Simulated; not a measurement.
**AgI: from the listed structure to its properties**

An exercise on one series of results from a longer session: the logs are not shown, and one member is left open.

Computed with an electronic-structure code (DFT PBE, scalar-relativistic, plane waves, PAW, unless a step's input says otherwise).

## The structure to begin with

The structure is cubic, space group Fm-3m (No. 225). Conventional cell: a = 6.169 Å, b = 6.169 Å, c = 6.169 Å, α = 90.00°, β = 90.00°, γ = 90.00°. Ag (site symmetry m-3m) has 6 I at 3.08 Å as nearest neighbours. I (site symmetry m-3m) is surrounded by 6 Ag at 3.08 Å.

Structure file:

```cif
data_structure
_symmetry_space_group_name_H-M 'P 1'
_symmetry_Int_Tables_number 1
_cell_length_a 4.3621
_cell_length_b 4.3621
_cell_length_c 4.3621
_cell_angle_alpha 60.000
_cell_angle_beta 60.000
_cell_angle_gamma 60.000
_cell_volume 58.69
loop_
_atom_site_label
_atom_site_type_symbol
_atom_site_fract_x
_atom_site_fract_y
_atom_site_fract_z
_atom_site_occupancy
Ag1 Ag 0.00000 0.00000 0.00000 1
I1 I 0.50000 0.50000 0.50000 1
```

The structure comes from the Materials Project (structure only).

The first run:

(A quick probe on a coarse mesh, which set the mesh and smearing, is not shown.)

The input, input.yaml:

```yaml
crystal:
  lattice:
    - [0.0, 3.0845, 3.0845]
    - [3.0845, 0.0, 3.0845]
    - [3.0845, 3.0845, 0.0]
  atoms:
    - { symbol: Ag, position: [0.0, 0.0, 0.0] }
    - { symbol: I, position: [0.5, 0.5, 0.5] }
basis:
  ecutwfc: 420
kpoints:
  mp_grid: { grid: [8, 8, 8] }
hamiltonian:
  xc: pbe
scf:
  occupations: { method: gaussian, width: 0.02 }
output:
  forces: true
  stress: true
  eigenvalues: true
relax:
  adjacent_minimum: "off"
  f_tol: 0.005
  max_steps: 80
  cell: { stress_tol: 0.05 }
```

Started as:

```sh
$ dft run input.yaml --threads 1 --pin off --max-ram 2560MiB --backend cpu --events-out ev --progress --plain --runs-dir out
```

Steps of the session up to this table: Full relaxation; The cell under PBEsol; The cell under PBE+D3(BJ); Relaxing with LDA.

One table of the session follows, with a row left open; its other results are not shown here.

It belongs to the step «Relaxed cells side by side». 

| functional | a (Å) | b (Å) | c (Å) | volume (Å³/atom) | gap on the mesh (eV) |
| --- | --- | --- | --- | --- | --- |
| PBE | 4.355 | 4.355 | 4.355 | 29.20 | 0.72 |
| PBEsol | 4.232 | 4.232 | 4.232 | 26.80 | 0.38 |
| PBE+D3(BJ) | 4.265 | 4.265 | 4.265 | 27.44 | 0.56 |
| LDA | ? | ? | ? | ? | ? |

**Question.** Estimate the row for LDA.

**Answer.** a (Å): 4.172; b (Å): 4.172; c (Å): 4.172; volume (Å³/atom): 25.68; gap on the mesh (eV): 0.16. In the column «a (Å)» it is the lowest.

Wall time of the runs with 2 atoms in the input, where recorded: PBE single point, 1.1 s; PBE cell relaxation, 4.9 s; PBE+D3(BJ) cell relaxation, 6.5 s; LDA cell relaxation, 7.2 s; PBEsol cell relaxation, 7.6 s. They ran on one thread of Intel Xeon Platinum 8375C (Ice Lake). This isn't a like-for-like benchmark. The hosts were shared with other jobs. The program was a development build.
